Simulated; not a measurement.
## Bands of KFeF3

```
CELL_PARAMETERS angstrom
4.11980 0.00000 0.00000
0.00000 4.11980 0.00000
0.00000 0.00000 4.11980
ATOMIC_POSITIONS crystal
K 0.50000 0.50000 0.50000
Fe 0.00000 0.00000 0.00000
F 0.50000 0.00000 0.00000
F 0.00000 0.50000 0.00000
F 0.00000 0.00000 0.50000
```

Atoms are numbered in the order listed.

The cell is COD entry 2106894, as deposited and not checked against the literature; nothing was relaxed.

Semilocal functionals without U often leave such compounds metallic or with too small a gap, and the real magnetic order may differ.

Other magnetic orders may lie lower; this is the state that the run reached.

All numbers below come from an electronic-structure code, DFT, PBE, all-electron LAPW, scalar-relativistic.

Sampling and basis: a Γ-centred 8×8×8 k mesh, Fermi–Dirac smearing of 0.05 eV, basis error target 1 meV/atom, spin-polarised from start moments Fe2 3 μB, ending with a cell moment of 4.00 μB.

Points in fractions of the reciprocal vectors of this cell: Γ (0, 0, 0), X (0, 0.5, 0), M (0.5, 0.5, 0), R (0.5, 0.5, 0.5). The path joins them by straight lines in the order Γ–X–M–Γ–R–X–R–M; legs that retrace an earlier one aren't tabulated. Energies are in eV from the Fermi level.

Task: List the spin-up levels at X between -5 and 5 eV.

Result: -3.64, -3.26, -2.96, -2.72, -2.16, 4.22, 4.49.

Task: List the spin-up levels at M between -5 and 5 eV.

Result: -3.21, -2.81, -2.72, -2.52, -1.02.

Task: List the spin-down levels at X between -5 and 5 eV.

Result: -0.33, 0.02, 0.40, 0.94, 1.54, 4.58, 4.99.

Task: What is the band gap?

Result: none: bands cross the Fermi level, a metal.

Run time: the run behind this (5 atoms in its input) took 6.5 min (wall time) on 2 threads (processor not recorded). The program was a development build.
